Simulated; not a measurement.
Method: DFT PBE, scalar-relativistic, plane waves, PAW.

Structure of NaAg2:

```xyz
6
Lattice="0.0000 4.0110 4.0110 4.0110 0.0000 4.0110 4.0110 4.0110 0.0000" Properties=species:S:1:pos:R:3 pbc="T T T"
Na    4.0110    4.0110    4.0110
Na    6.0166    6.0166    6.0166
Ag    1.0028    1.0028    1.0028
Ag    1.0028    3.0083    3.0083
Ag    3.0083    3.0083    1.0028
Ag    3.0083    1.0028    3.0083
```

Settings: cutoff 420 eV, Γ-centred mesh 8×8×8 on the computed 6-atom cell, Gaussian smearing of 0.10 eV; no spin polarisation.

Levels along Γ–X–U | K–Γ–L–W–X, in eV from the Fermi level, sorted by energy at each point. Points in fractions of the primitive reciprocal vectors: Γ (0.000 0.000 0.000), X (0.500 0.000 0.500), U (0.625 0.250 0.625), K (0.375 0.375 0.750), L (0.500 0.500 0.500), W (0.500 0.250 0.750).
```tsv
point	k (1/Å, with 2π)	band 44	band 45	band 46	band 47	band 48	band 49	band 50
Γ	0.000	-2.79	-2.79	0.56	1.22	1.22	1.22	3.29
-	0.112	-2.83	-2.83	0.38	1.10	1.10	1.15	3.00
-	0.224	-2.95	-2.95	-0.07	0.85	0.85	0.98	2.41
-	0.336	-3.13	-3.13	-0.67	0.60	0.60	0.79	1.79
-	0.448	-3.36	-3.36	-1.34	0.39	0.39	0.61	1.27
-	0.559	-3.60	-3.56	-2.04	0.24	0.24	0.50	0.89
-	0.671	-3.72	-3.67	-2.72	0.15	0.15	0.46	0.64
X	0.783	-3.71	-3.34	-3.34	0.13	0.13	0.50	0.50
-	0.823	-3.70	-3.33	-3.33	-0.08	0.13	0.50	0.71
-	0.862	-3.67	-3.30	-3.30	-0.38	0.15	0.52	1.06
-	0.902	-3.63	-3.26	-3.25	-0.68	0.17	0.54	1.43
-	0.942	-3.58	-3.21	-3.20	-0.95	0.21	0.57	1.82
-	0.981	-3.53	-3.17	-3.13	-1.20	0.26	0.61	2.21
-	1.021	-3.48	-3.16	-3.04	-1.41	0.32	0.66	2.62
U	1.060	-3.42	-3.17	-2.94	-1.56	0.39	0.71	3.03
K	1.060	-3.42	-3.17	-2.94	-1.56	0.39	0.71	3.03
-	1.179	-3.42	-3.27	-2.59	-1.67	0.66	0.91	4.14
-	1.298	-3.45	-3.12	-2.16	-1.38	1.01	1.13	3.37
-	1.416	-3.28	-3.01	-1.63	-0.91	1.30	1.46	2.69
-	1.535	-3.11	-2.91	-1.01	-0.32	1.35	1.98	2.10
-	1.653	-2.96	-2.85	-0.32	0.32	1.25	1.63	2.54
-	1.772	-2.84	-2.81	0.32	0.93	1.17	1.33	3.05
Γ	1.891	-2.79	-2.79	0.56	1.22	1.22	1.22	3.29
-	1.988	-2.84	-2.79	0.39	1.03	1.24	1.24	3.20
-	2.085	-2.97	-2.79	-0.20	0.85	1.28	1.28	2.97
-	2.182	-3.17	-2.79	-0.98	0.77	1.34	1.34	2.70
-	2.279	-3.39	-2.79	-1.75	0.72	1.42	1.42	2.43
-	2.375	-3.58	-2.79	-2.48	0.68	1.50	1.50	2.20
-	2.472	-3.66	-3.12	-2.79	0.66	1.60	1.60	2.01
L	2.569	-3.67	-3.54	-2.79	0.65	1.66	1.66	1.92
-	2.648	-3.67	-3.41	-2.82	0.40	1.32	1.52	2.19
-	2.727	-3.67	-3.21	-2.90	-0.12	0.85	1.57	2.48
-	2.807	-3.61	-3.05	-2.98	-0.65	0.37	1.74	2.70
-	2.886	-3.47	-3.20	-2.80	-1.09	-0.09	1.98	2.90
-	2.965	-3.37	-3.28	-2.69	-1.37	-0.52	2.27	3.06
-	3.044	-3.53	-3.08	-2.72	-1.41	-0.91	2.60	3.12
W	3.123	-3.62	-2.88	-2.88	-1.22	-1.22	2.92	2.92
-	3.179	-3.63	-2.91	-2.91	-1.18	-1.18	2.71	2.71
-	3.235	-3.63	-2.98	-2.98	-1.05	-1.05	2.31	2.31
-	3.291	-3.65	-3.07	-3.07	-0.86	-0.86	1.89	1.89
-	3.347	-3.66	-3.17	-3.17	-0.63	-0.63	1.47	1.47
-	3.403	-3.68	-3.26	-3.26	-0.36	-0.36	1.08	1.08
-	3.459	-3.70	-3.32	-3.32	-0.07	-0.07	0.72	0.72
X	3.515	-3.71	-3.34	-3.34	0.13	0.13	0.50	0.50
```

Cost: the PBE single point behind this (6 atoms in its input) needed 32 s on one thread (processor not recorded). Command: `dft run input.yaml --threads 1 --pin off --max-ram 2560MiB --backend cpu --events-out ev --progress --plain --runs-dir out`. The program was a development build.
